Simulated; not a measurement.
Energy landscape near a In₂Pt structure

Computed with an electronic-structure code, DFT PBE, scalar-relativistic, plane waves, PAW.

Plane waves to 420 eV, a k mesh through Γ of 12×12×12 on the computed 3-atom cell and Gaussian smearing (0.10 eV); no spin polarisation.

Reference cell:

```xyz
3
Lattice="0.0000 3.1820 3.1820 3.1820 0.0000 3.1820 3.1820 3.1820 0.0000" Properties=species:S:1:pos:R:3 pbc="T T T"
In    1.5910    1.5910    1.5910
In    4.7730    4.7730    4.7730
Pt    0.0000    0.0000    0.0000
```

Each variant moves atoms of this cell by the vectors given, if any (Å), and then applies a symmetric strain (tensor components, Cartesian axes). The reference cell isn't relaxed at this level. Energies are per atom at zero smearing, counted from the lowest variant. Pressure is positive in compression.

1. strain (xx yy zz yz xz xy, %) -2.62 -4.42 -2.62 -1.74 4.00 1.74; moves: In1 (0.013, 0.007, 0.016); In2 (0.016, -0.007, 0.013); Pt3 (-0.029, 0.000, -0.029)
2. strain (xx yy zz yz xz xy, %) 0.94 0.94 0.94 0.00 0.00 0.00
3. strain (xx yy zz yz xz xy, %) -1.88 -1.88 -1.88 0.00 0.00 0.00
4. strain (xx yy zz yz xz xy, %) -3.60 -3.60 -3.60 0.00 0.00 0.00

```csv
result,ΔE (meV/atom),P (GPa),largest force (eV/Å)
A,253.5,22.95,1.52
B,201.0,22.87,0.00
C,0.0,2.39,0.00
D,83.5,13.39,0.00
```

Task: Which variant gave which result?

Result: A is 1, B is 4, C is 2, D is 3.

Spin–orbit coupling is left out, which can shift energies with elements as heavy as these.

Time and hardware: 4 timed runs behind this (PBE single point; inputs of 3 atoms) took 13 to 95 s of wall time each, on one thread (processor not recorded). Launch command: `dft run input.yaml --threads 1 --pin off --max-ram 1331MiB --backend cpu --events-out ev --progress --plain --runs-dir out`. The program was a development build.
